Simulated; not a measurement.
CsH:

```
Cs H
1.0
     0.00000    3.18800    3.18800
     3.18800    0.00000    3.18800
     3.18800    3.18800    0.00000
Cs H
1 1
Cartesian
  0.0000 0.0000 0.0000
  3.1880 3.1880 3.1880
```

Base run:

* Program: an electronic-structure code
* Functional: LDA
* Potentials or basis: built-in PAW
* Cutoff: 420 eV
* Density cutoff: 1680 eV
* k mesh: 7 × 7 × 7
* Occupations: fermi-dirac, width 0.05 eV
* Spin: no spin polarisation

Its results: band gap on the k mesh 2.24 eV, direct; pressure -1.3 GPa.

Question: The run is repeated on the same cell with these changes: functional from LDA to PBEsol. What comes out?

Answer: Band gap on the k mesh 2.41 eV, direct; pressure -0.5 GPa.

PBEsol binds less tightly than LDA, so the same cell stands under more pressure.

Caveats: the k mesh misses the band edges, so the gap on the mesh is wider than the one along the path; spin-orbit coupling is left out, which moves the levels of the heavy elements; the PAW data sets come from PBE, with cores solved anew for the run's functional, which leaves a small shift of forces and pressure.

Not every run made on this cell is shown here.

Wall times with 2 atoms in the input: PBEsol band structure, 1.7 s on 2 threads of Arm Neoverse V2; LDA band structure, 3.5 s on one thread of Intel Xeon at 2.3 GHz. The times give a sense of scale, and aren't a controlled comparison. The hosts were shared, so the times are rough. The program was a development build.
